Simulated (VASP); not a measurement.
# TlBr (Fm-3m) in VASP: notebook

One crystal, TlBr, is run at these levels: PBEsol; tasks: single point, relaxation of cell and atoms.

Everything below comes from runs of VASP 6.6.1. Logs are shortened: lines on timing, memory, paths and dates and some standing lists are left out, and cuts for length are marked.

## Step 1: The crystal as given

It takes space group Fm-3m (No. 225, cubic). Conventional cell: a = 6.684 Å, b = 6.684 Å, c = 6.684 Å, α = 90.00°, β = 90.00°, γ = 90.00°. Around Tl (site symmetry m-3m) lie 6 Br at 3.34 Å. Around Br (site symmetry m-3m) lie 6 Tl at 3.34 Å.

The cell comes from a database or a generator and needn't be the stable form of this composition.

## Step 2: Single point, PBEsol

INCAR

```
  PREC = Accurate
  ENCUT = 520
  EDIFF = 1E-7
  ISMEAR = 0
  SIGMA = 0.1
  LREAL = F
  LASPH = T
  NELM = 60
  ALGO = Fast
  ISIF = 2
  LWAVE = F
  LCHARG = F
  GGA = PS
  NBANDS = 17
```

KPOINTS

```
Automatic mesh
0
Gamma
  6 6 6
```

POSCAR

```
TlBr
1.0
    0.0000000000      3.3420417635      3.3420417635
    3.3420417635      0.0000000000      3.3420417635
    3.3420417635      3.3420417635      0.0000000000
Tl Br
1 1
Direct
    0.0000000000      0.0000000000      0.0000000000
    0.5000000000      0.5000000000      0.5000000000
```

Potentials or basis: VASP PAW PBE potentials, release 64 (Tl_d, Br).

Command:

```sh
cat potpaw_PBE.64/Tl_d/POTCAR potpaw_PBE.64/Br/POTCAR > POTCAR
mpirun -np 1 vasp_std > vasp.out
```

OUTCAR:

```text
PREC = Accurate
   ENCUT = 520
   EDIFF = 1E-7
   ISMEAR = 0
   LREAL = F
   LASPH = T
   NELM = 60
   ISIF = 2
   GGA = PS

 ion  position               nearest neighbor table
   1  0.000  0.000  0.000-   2 3.34   2 3.34   2 3.34   2 3.34   2 3.34   2 3.34
   2  0.500  0.500  0.500-   1 3.34   1 3.34   1 3.34   1 3.34   1 3.34   1 3.34

  LATTYP: Found a face centered cubic cell.
 ALAT       =     6.6840835270

  Lattice vectors:

 A1 = (   0.0000000000,   3.3420417635,   3.3420417635)
 A2 = (   3.3420417635,   0.0000000000,   3.3420417635)
 A3 = (   3.3420417635,   3.3420417635,   0.0000000000)

Analysis of symmetry for initial positions (statically):
=====================================================================
 Subroutine PRICEL returns:
 Original cell was already a primitive cell.

 Routine SETGRP: Setting up the symmetry group for a
 face centered cubic supercell.

 Subroutine GETGRP returns: Found 48 space group operations
 (whereof 48 operations were pure point group operations)
 out of a pool of 48 trial point group operations.

The static configuration has the point symmetry O_h .

Analysis of symmetry for dynamics (positions and initial velocities):
=====================================================================
 Subroutine PRICEL returns:
 Original cell was already a primitive cell.

 Routine SETGRP: Setting up the symmetry group for a
 face centered cubic supercell.

 Subroutine GETGRP returns: Found 48 space group operations
 (whereof 48 operations were pure point group operations)
 out of a pool of 48 trial point group operations.

The dynamic configuration has the point symmetry O_h .

 Subroutine INISYM returns: Found 48 space group operations
 (whereof 48 operations are pure point group operations),
 and found     1 'primitive' translations

----------------------------------------------------------------------------------------

                                     Primitive cell

  volume of cell :      74.6562

  direct lattice vectors                    reciprocal lattice vectors
[... 71 lines left out ...]
   ICHARG =      2    charge: 1-file 2-atom 10-const
   ISPIN  =      1    spin polarized calculation?
   LNONCOLLINEAR =      F non collinear calculations
   LSORBIT =      F    spin-orbit coupling
   LASPH  =      T    aspherical Exc in radial PAW
   ENCUT  =  520.0 eV  38.22 Ry    6.18 a.u.   8.79  8.79  8.79*2*pi/ulx,y,z
   NELM   =     60;   NELMIN=  2; NELMDL= -5     # of ELM steps
   EDIFF  = 0.1E-06   stopping-criterion for ELM
   LREAL  =      F    real-space projection
   EDIFFG = 0.1E-05   stopping-criterion for IOM
   NSW    =      0    number of steps for IOM
   IBRION =     -1    ionic relax: 0-MD 1-quasi-New 2-CG
   NFREE  =      0    steps in history (QN), initial steepest desc. (CG)
   ISIF   =      2    stress and relaxation
   ISYM   =      2    0-nonsym 1-usesym 2-fastsym
   POTIM  = 0.5000    time-step for ionic-motion
   TEBEG  =    0.0;   TEEND  =   0.0 temperature during run
   PSTRESS=    0.0 pullay stress
   NELECT =      20.0000    total number of electrons
   NUPDOWN=      -1.0000    fix difference up-down
   EMIN   =  10.00;   EMAX   =-10.00  energy-range for DOS
   EFERMI =   0.00;   METHOD = LEGACY
   ISMEAR =     0;   SIGMA  =   0.10  broadening in eV -4-tet -1-fermi 0-gaus
   EFERMI_NEDOS =   21; number of points for ismear=-14 and -15
   IALGO  =     68    algorithm
   IMIX   =      4    mixing-type and parameters
     AMIX     =   0.40;   BMIX     =  1.00
     AMIX_MAG =   1.60;   BMIX_MAG =  1.00
  volume/ion in A,a.u.               =      37.33       251.90
  Fermi-wavevector in a.u.,A,eV,Ry     =   1.055349  1.994321 15.153658  1.113762
  Thomas-Fermi vector in A             =   2.190544
   LORBIT       =      0    0 simple, 1 ext, 2 COOP (PROOUT), +10 PAW based schemes
   GGA     = PS    functional components
   LHFCALC =     F    Hartree Fock is set to
   AEXX    =    0.0000 exact exchange contribution
   IVDW    =     0    specifies the selected vdW correction
   LEPSILON=     F    determine dielectric tensor
   LRPA    =     F    only Hartree local field effects (RPA)
 non-spin polarized calculation
 RMM-DIIS sequential band-by-band and
 Gauss-broadening in eV      SIGMA  =   0.10
  energy-cutoff  :      520.00
  volume of cell :       74.66
 maximum number of plane-waves:      2044
   NGX = 17   NGY = 17   NGZ = 17

 number of electron      20.0000001 magnetization

 Free energy of the ion-electron system (eV)
  ---------------------------------------------------
  ext. energy  EPLUGINS =         0.00000000
  ---------------------------------------------------
  free energy    TOTEN  =        -6.02157535 eV

  energy without entropy =       -6.02157535  energy(sigma->0) =       -6.02157535

 E-fermi :   1.6555     XC(G=0):  -8.2445

 val. band max:        1.1921711784   @ k =   0.5000   0.0000   0.0000
 cond. band min:       3.2455802122   @ k =   0.5000   0.0000   0.0000
 fundamental gap:      2.0534090337
 Fermi energy:         1.6555060179

 k-point     1 :       0.0000    0.0000    0.0000
  band No.  band energies     occupation
      1     -12.5951      2.00000
      2      -8.7589      2.00000
      3      -8.7589      2.00000
      4      -8.7589      2.00000
      5      -8.7517      2.00000
      6      -8.7517      2.00000
[... 297 lines left out ...]
      4      -8.7335      2.00000
      5      -8.7177      2.00000
      6      -8.6687      2.00000
[... 9 lines left out ...]
     16      12.4747      0.00000
     17      13.9560      0.00000

------------------------ aborting loop because EDIFF is reached ----------------------------------------

  FORCE on cell =-STRESS in cart. coord.  units (eV):
  Direction    XX          YY          ZZ          XY          YZ          ZX
  --------------------------------------------------------------------------------------
  -------------------------------------------------------------------------------------
  Total       -0.4889016     -0.4889016     -0.4889016      0.0000000      0.0000000     -0.0000000
  in kB      -10.4921958    -10.4921958    -10.4921958      0.0000000      0.0000000     -0.0000000
  external PRESSURE =     -10.4921958 kB  Pullay stress =       0.0000000 kB

 VOLUME and BASIS-vectors are now :
 -----------------------------------------------------------------------------
  energy-cutoff  :      520.00
  volume of cell :       74.66
      direct lattice vectors                 reciprocal lattice vectors
     0.000000000  3.342041764  3.342041764    -0.149609142  0.149609142  0.149609142
     3.342041764  0.000000000  3.342041764     0.149609142 -0.149609142  0.149609142
     3.342041764  3.342041764  0.000000000     0.149609142  0.149609142 -0.149609142

 POSITION                                       TOTAL-FORCE (eV/Angst)
 -----------------------------------------------------------------------------------
      0.00000      0.00000      0.00000        -0.000000     -0.000000     -0.000000
      3.34204      3.34204      3.34204         0.000000      0.000000      0.000000
 -----------------------------------------------------------------------------------
    total drift:                                0.000000      0.000000      0.000000

  FREE ENERGIE OF THE ION-ELECTRON SYSTEM (eV)
  ---------------------------------------------------
  free  energy   TOTEN  =        -6.0215753476 eV

  energy  without entropy=       -6.0215753476  energy(sigma->0) =       -6.02157535
```

It took 15 s on 1 thread of AMD EPYC 9R45 (Zen 5), shared host; peak memory 0.17 GiB.

Results:

```
Free energy            : -6.0216 eV
Pressure               : -1.0 GPa
Band gap on the k mesh : 2.05 eV, direct
```

Levels at points of the mesh, in eV from the valence-band top:
```csv
k point,band 6,band 7,band 8,band 9,band 10,band 11,band 12,band 13,band 14,band 15
"(0.00, 0.00, 0.00)",-9.94,-4.23,-1.61,-1.61,-1.61,6.13,6.13,6.13,8.04,8.04
"(0.50, 0.00, 0.00)",-9.92,-5.17,-1.45,-1.45,0.00,2.05,4.08,4.08,8.76,10.66
"(0.50, 0.50, 0.00)",-9.84,-3.92,-2.98,-2.14,-2.14,5.13,5.74,5.88,5.88,10.58
```

Caveat: the PAW data sets were made with another functional, which shifts forces and pressure a little; spin-orbit coupling is left out, which as a rule narrows the gap of such compounds by several tenths of an eV. A k mesh can miss the band edges.

## Step 3: Single point, PBEsol

This run uses another cell than the first one, of 35.29 Å³/atom, 0.945 times its volume.

INCAR

```
SYSTEM = TlBr
PREC     = Accurate       ! precision mode
ENCUT    = 520            ! plane-wave cutoff, eV
EDIFF    = 1E-6           ! SCF threshold, eV
ISMEAR   = 0              ! smearing method
SIGMA    = 0.02           ! smearing width, eV
LREAL    = .False.        ! projectors in reciprocal space
LASPH    = .True.         ! aspherical terms in the spheres
NELM     = 100            ! most SCF steps
ALGO     = Normal         ! electronic algorithm
ISIF     = 2              ! what is computed and relaxed
LWAVE    = .False.        ! write WAVECAR
LCHARG   = .False.        ! write CHGCAR
GGA      = PS             ! functional
NBANDS   = 17             ! bands
```

KPOINTS

```
regular mesh
0
Gamma
  8 8 8
  0 0 0
```

POSCAR

```
TlBr
1.0
    0.0000000000      3.2799623126      3.2799623126
    3.2799623126      0.0000000000      3.2799623126
    3.2799623126      3.2799623126      0.0000000000
Tl Br
1 1
Direct
    0.0000000000      0.0000000000      0.0000000000
    0.5000000000      0.5000000000      0.5000000000
```

Potentials or basis: VASP PAW PBE potentials, release 64 (Tl_d, Br).

Command:

```sh
cat potpaw_PBE.64/Tl_d/POTCAR potpaw_PBE.64/Br/POTCAR > POTCAR
mpirun -np 1 vasp_std > vasp.out
```

OUTCAR:

```text
SYSTEM = TlBr
   PREC = Accurate
   ENCUT = 520
   EDIFF = 1E-6
   ISMEAR = 0
   LREAL = .False.
   LASPH = .True.
   NELM = 100
   ISIF = 2
   GGA = PS

 ion  position               nearest neighbor table
   1  0.000  0.000  0.000-   2 3.28   2 3.28   2 3.28   2 3.28   2 3.28   2 3.28
   2  0.500  0.500  0.500-   1 3.28   1 3.28   1 3.28   1 3.28   1 3.28   1 3.28

  LATTYP: Found a face centered cubic cell.
 ALAT       =     6.5599246252

  Lattice vectors:

 A1 = (   0.0000000000,   3.2799623126,   3.2799623126)
 A2 = (   3.2799623126,   0.0000000000,   3.2799623126)
[... 668 lines left out ...]

  FORCE on cell =-STRESS in cart. coord.  units (eV):
  Direction    XX          YY          ZZ          XY          YZ          ZX
  --------------------------------------------------------------------------------------
  -------------------------------------------------------------------------------------
  Total       -0.0132976     -0.0132976     -0.0132976      0.0000000      0.0000000      0.0000000
  in kB       -0.3018899     -0.3018899     -0.3018899      0.0000000      0.0000000      0.0000000
  external PRESSURE =      -0.3018899 kB  Pullay stress =       0.0000000 kB

 VOLUME and BASIS-vectors are now :
 -----------------------------------------------------------------------------
  energy-cutoff  :      520.00
  volume of cell :       70.57
      direct lattice vectors                 reciprocal lattice vectors
     0.000000000  3.279962313  3.279962313    -0.152440776  0.152440776  0.152440776
     3.279962313  0.000000000  3.279962313     0.152440776 -0.152440776  0.152440776
     3.279962313  3.279962313  0.000000000     0.152440776  0.152440776 -0.152440776

 POSITION                                       TOTAL-FORCE (eV/Angst)
 -----------------------------------------------------------------------------------
      0.00000      0.00000      0.00000        -0.000000     -0.000000     -0.000000
      3.27996      3.27996      3.27996         0.000000      0.000000      0.000000
 -----------------------------------------------------------------------------------
    total drift:                                0.000000      0.000000      0.000000

  FREE ENERGIE OF THE ION-ELECTRON SYSTEM (eV)
  ---------------------------------------------------
  free  energy   TOTEN  =        -6.0352219436 eV

  energy  without entropy=       -6.0352219436  energy(sigma->0) =       -6.03522194
```

stdout:

```text
POSCAR found type information on POSCAR TlBr
 POSCAR found :  2 types and       2 ions
 scaLAPACK will be used
 -----------------------------------------------------------------------------
|                                                                             |
|                                                                             |
|     You enforced a specific xc type in the INCAR file but a different       |
|     I HOPE YOU KNOW WHAT YOU ARE DOING!                                     |
|                                                                             |
 -----------------------------------------------------------------------------

 LDA part: xc-table for (Slater+PW92), standard interpolation
 POSCAR, INCAR and KPOINTS ok, starting setup
 FFT: planning ... GRIDC
 FFT: planning ... GRID_SOFT
 FFT: planning ... GRID
 WAVECAR not read
 entering main loop
```

Run time: 25 s. Hardware: 1 thread of Intel Xeon Platinum 8488C (Sapphire Rapids), shared host; peak memory 0.21 GiB.

What came out:

- Free energy: -6.0352 eV
- Pressure: 0.0 GPa
- Band gap on the k mesh: 1.84 eV, direct

Caveat: the PAW data sets were made with another functional, which shifts forces and pressure a little; spin-orbit coupling is left out, which as a rule narrows the gap of such compounds by several tenths of an eV. PBEsol gaps usually lie below the measured ones, often by a third to a half.

## Step 4: Relaxation of cell and atoms, PBEsol

INCAR

```
SYSTEM = TlBr
PREC = Accurate ; ENCUT = 600
EDIFF = 1E-6 ; ISMEAR = 0
SIGMA = 0.02 ; LREAL = .False.
LASPH = .True. ; NELM = 100
ALGO = Fast ; ISIF = 3
LWAVE = .False. ; LCHARG = .False.
GGA = PS ; IBRION = 2
NSW = 100 ; EDIFFG = -0.005
```

KPOINTS is that of step 3.

POSCAR

```
TlBr
1.0
    0.0000000000      3.3420417635      3.3420417635
    3.3420417635      0.0000000000      3.3420417635
    3.3420417635      3.3420417635      0.0000000000
Tl Br
1 1
Direct
    0.0000000000      0.0000000000      0.0000000000
    0.5000000000      0.5000000000      0.5000000000
```

Command:

```sh
cat potpaw_PBE.64/Tl_d/POTCAR potpaw_PBE.64/Br/POTCAR > POTCAR
mpirun -np 1 vasp_std > vasp.out
```

It took 76 s on 1 thread of Intel Xeon Platinum 8488C (Sapphire Rapids), shared host; peak memory 0.27 GiB.

The run converged. Its results:

| Quantity | Value |
| --- | --- |
| Free energy | -6.0357 eV |
| Relaxed volume | 35.30 Å³/atom |
| Relaxed cell | a = 4.639 Å, b = 4.639 Å, c = 4.639 Å, α = 60.00°, β = 60.00°, γ = 60.00° |
| Space group after relaxing (to 0.05 Å) | Fm-3m (No. 225) |
| Energy gained by relaxing | 6.9 meV/atom |
| Ionic steps | 4 |
| Pressure after relaxing | 0.0 GPa |
| Band gap on the k mesh | 1.84 eV, direct |

Step by step:
```tsv
step	energy change (eV)	largest force (eV/Å)	pressure (GPa)	volume (Å³)
1	0.0000	0.0000	-1.03	74.66
2	-0.0118	0.0000	-0.41	72.10
3	-0.0138	0.0000	-0.06	70.81
4	-0.0139	0.0000	0.00	70.59
```

Final structure:
```
Tl Br
1.0
     0.00000    3.28026    3.28026
     3.28026    0.00000    3.28026
     3.28026    3.28026    0.00000
Tl Br
1 1
Direct
  0.00000 0.00000 0.00000
  0.50000 0.50000 0.50000
```

Levels at points of the mesh, in eV from the valence-band top:
```tsv
k point	band 6	band 7	band 8	band 9	band 10	band 11	band 12	band 13	band 14
(0.00, 0.00, 0.00)	-10.07	-4.37	-1.89	-1.89	-1.89	6.20	6.20	6.20	7.90
(0.50, 0.00, 0.00)	-10.04	-5.51	-1.70	-1.70	0.00	1.84	3.94	3.94	8.76
(0.50, 0.50, 0.00)	-9.94	-4.06	-3.40	-2.48	-2.48	5.19	5.51	5.96	5.96
```

Caveat: the PAW data sets were made with another functional, which shifts forces and pressure a little; spin-orbit coupling is left out, which as a rule narrows the gap of such compounds by several tenths of an eV.

## Step 5: Overview

```csv
task,cell,k mesh,cutoff (eV),smearing,gap on the mesh (eV),pressure (GPa)
single point,"Fm-3m, 37.33 Å³/atom",6 × 6 × 6,520,gaussian 0.1 eV,2.05,-1.0
single point,"Fm-3m, 35.29 Å³/atom",8 × 8 × 8,520,gaussian 0.02 eV,1.84,0.0
relaxation of cell and atoms,relaxed,8 × 8 × 8,600,gaussian 0.02 eV,1.84,0.0
```

Alike in all rows: level PBEsol; potentials or basis VASP PAW PBE potentials, release 64 (Tl_d, Br); no spin polarisation.

Caveats: the PAW data sets were made with another functional, which shifts forces and pressure a little; spin-orbit coupling is left out, which as a rule narrows the gap of such compounds by several tenths of an eV.

Absolute energies hang on the potentials; compare differences alone.
